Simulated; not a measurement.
Field gradients at the nuclei in Li₇NbO₆

The cell is a computed structure from the Materials Project (it need not be an observed phase), taken as it stands.

Space group R3:H (No. 146); a = 5.6103, c = 14.7742 Å, γ = 120.00°.

```
site  Wyckoff  site symmetry       x       y       z
 Li1       9b              1  0.6762  0.7220  0.4476
 Li2       9b              1  0.9372  0.6206  0.5521
 Li4       3a             3.  0.0000  0.0000  0.6546
  Nb       3a             3.  0.0000  0.0000  0.0002
  O9       9b              1  0.6460  0.7005  0.5848
 O10       9b              1  0.9615  0.6189  0.4142
```

One atom of each set is listed; the run and its k-mesh use a cell of 14 atoms with edges of 5.89, 5.89, 5.89 Å.

Method: Kohn–Sham DFT, PBE, plane waves and PAW (field gradients read without the response of the frozen cores, which leaves them typically 4 to 6 % off), scalar-relativistic, 420 eV cutoff, Γ-centred 5×5×5 k-points, Fermi–Dirac smearing 0.02 eV.

V_zz is the principal component of the electric field gradient with the largest magnitude, η = (V_xx − V_yy)/V_zz and C_Q = eQV_zz/h.

⁶Li: I = 1, Q = -0.8080 mb; 93Nb: I = 9/2, Q = -320.0 mb; ¹⁷O: I = 5/2, Q = -25.58 mb. Nuclear quadrupole moments: year-2017 set (Pyykkö).

```csv
site,atoms,first shell,V_zz (10²¹ V/m²),η,C_Q (MHz)
Li1,3,4 O at 1.90–2.03 Å; also 1 O at 2.95 Å,-0.15,0.84,0.003
Li2,3,4 O at 1.96–2.04 Å; also 1 O at 2.94 Å,-0.18,0.12,0.004
Li4,1,6 O at 2.12–2.40 Å; also 6 Li at 2.49–2.58 Å,0.096,0.00,-0.002
Nb,1,6 O at 2.02–2.06 Å,-1.97,0.00,15.3
O9,3,"5 Li at 1.96–2.12 Å, 1 Nb at 2.06 Å",-1.42,0.56,0.877
O10,3,"5 Li at 1.90–2.40 Å, 1 Nb at 2.02 Å",0.88,0.88,-0.546
```

An axis of threefold or higher order runs through Li4 and Nb, so V_zz lies along it and η is zero.

The largest force is 0.3 eV/Å, so the atoms aren't at the calculated equilibrium and relaxing them would move these values. Without spin–orbit coupling (the program notes it for Nb) the gradients can shift by some per cent, and by up to a factor of two, as the program warns.

Time and hardware: the run behind this (14 atoms in its input) took 18 s of wall time on one thread of Intel Xeon Platinum 8259CL (Skylake/Cascade Lake), with a peak memory of 0.48 GiB. Launch command: `dft run input.yaml --threads 1 --pin off --max-ram 3072MiB --backend cpu --events-out ev --progress --plain --runs-dir out`. The host was shared with other jobs. The program was a development build.
